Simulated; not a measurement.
The system is Ti2AlC.

```
Ti Al C
1.0
     3.05745    0.00000    0.00000
    -1.52872    2.64783    0.00000
     0.00000    0.00000   13.68598
Ti Al C
4 2 2
Direct
  0.33333 0.66667 0.41599
  0.66667 0.33333 0.91599
  0.66667 0.33333 0.58401
  0.33333 0.66667 0.08401
  0.66667 0.33333 0.25000
  0.33333 0.66667 0.75000
  0.00000 0.00000 0.50000
  0.00000 0.00000 0.00000
```

The cell comes from a database or a generator and needn't be the stable form of this composition.

| Quantity | Value |
| --- | --- |
| Program | unnamed code |
| Task | relaxation of cell and atoms |
| Functional | revPBE |
| Potentials or basis | built-in PAW |
| Cutoff | 420 eV (not typed: the program's choice for these potentials) |
| k mesh | 10 × 10 × 2 |
| Occupations | fermi-dirac, width 0.05 eV |
| Spin | no spin polarisation |

At the start: volume 13.85 Å³/atom.

Q: Where does the relaxation end?

A: It ends after 6 steps and the volume is 14.20 Å³/atom (+2.5 %); space group P6_3/mmc (No. 194, to 0.05 Å).

Step by step:
| step | energy change (eV) | largest force (eV/Å) | volume (Å³) |
| --- | --- | --- | --- |
| 1 | 0.0000 | 0.0185 | 110.80 |
| 2 | -0.0077 | 0.2701 | 115.32 |
| 3 | -0.0270 | 0.0365 | 113.58 |
| 4 | -0.0273 | 0.0090 | 113.53 |
| 5 | -0.0272 | 0.0000 | 113.56 |
| 6 | -0.0293 | 0.0002 | 113.56 |

Final structure:
```yaml
crystal:
  lattice:
    - [3.08020, 0.00000, 0.00000]
    - [-1.54010, 2.66754, 0.00000]
    - [0.00000, 0.00000, 13.82130]
  atoms:
    - { symbol: Ti, position: [0.33333, 0.66667, 0.41684] }
    - { symbol: Ti, position: [0.66667, 0.33333, 0.91684] }
    - { symbol: Ti, position: [0.66667, 0.33333, 0.58316] }
    - { symbol: Ti, position: [0.33333, 0.66667, 0.08316] }
    - { symbol: Al, position: [0.66667, 0.33333, 0.25000] }
    - { symbol: Al, position: [0.33333, 0.66667, 0.75000] }
    - { symbol: C, position: [0.00000, 0.00000, 0.50000] }
    - { symbol: C, position: [0.00000, 0.00000, 0.00000] }
```

Caveat: the plane-wave basis is chosen anew once the cell has moved, so the energies of steps on either side of that aren't comparable; the PAW data sets come from PBE, with cores solved anew for the run's functional, which leaves a small shift of forces and pressure.

The revPBE cell relaxation behind this (8 atoms in its input) took 11 s on 4 threads of Arm Neoverse V2, with a peak memory of 0.52 GiB. Launch command: `dft run input.yaml --threads 4 --pin off --max-ram 11264MiB --backend cpu --events-out ev --progress --plain --runs-dir out`. The host was shared, and the program was a development build.
